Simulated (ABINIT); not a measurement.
ScBi:

```xyz
2
Lattice="0.0000 3.0121 3.0121 3.0121 0.0000 3.0121 3.0121 3.0121 0.0000" Properties=species:S:1:pos:R:3 pbc="T T T"
Bi    0.0000    0.0000    0.0000
Sc    3.0121    3.0121    3.0121
```

The cell comes from a database or a generator and needn't be the stable form of this composition.

| Property | Result |
| --- | --- |
| Program | ABINIT 10.8.3 (patched build) |
| Task | single point |
| Functional | PBE |
| Potentials or basis | JTH PAW PBE v2.0 |
| Cutoff | 599 eV |
| k mesh | 8 × 8 × 8 |
| Occupations | fermi-dirac, width 0.05 eV |
| Spin | no spin polarisation |

On this cell: pressure 0.2 GPa; largest force zero by symmetry; band gap on the k mesh none (metal or under the smearing width).

The same run follows on a disturbed copy (atoms moved at random, drawn with an rms of 0.05 Å):

```
CELL_PARAMETERS angstrom
0.00000 3.01210 3.01210
3.01210 0.00000 3.01210
3.01210 3.01210 0.00000
ATOMIC_POSITIONS crystal
Bi 0.99053 0.00036 0.00916
Sc 0.50613 0.49497 0.49870
```

What changes?

The energy (extrapolated to zero smearing) moves by +3.9 meV/atom; pressure 0.3 GPa; largest force 0.270 eV/Å; band gap on the k mesh none (metal or under the smearing width).

Forces in eV/Å, atoms in the order of the input:
```
Bi  -0.220  0.070  0.141
Sc   0.220 -0.070 -0.141
```

Stress tensor (GPa, compression positive):
```
 0.36  0.03  0.05
 0.03  0.21 -0.02
 0.05 -0.02  0.26
```

Caveats: spin-orbit coupling is left out, which moves the levels of the heavy elements.

Cost: of two timed runs behind this (PBE single point; inputs of 2 atoms), the shorter needed 42 s of wall time and the longer 6.4 min, on one thread of Arm Neoverse V2. Launch command: `abinit run.abi > log 2>&1`. The hosts were shared with other jobs, which can slow a run.
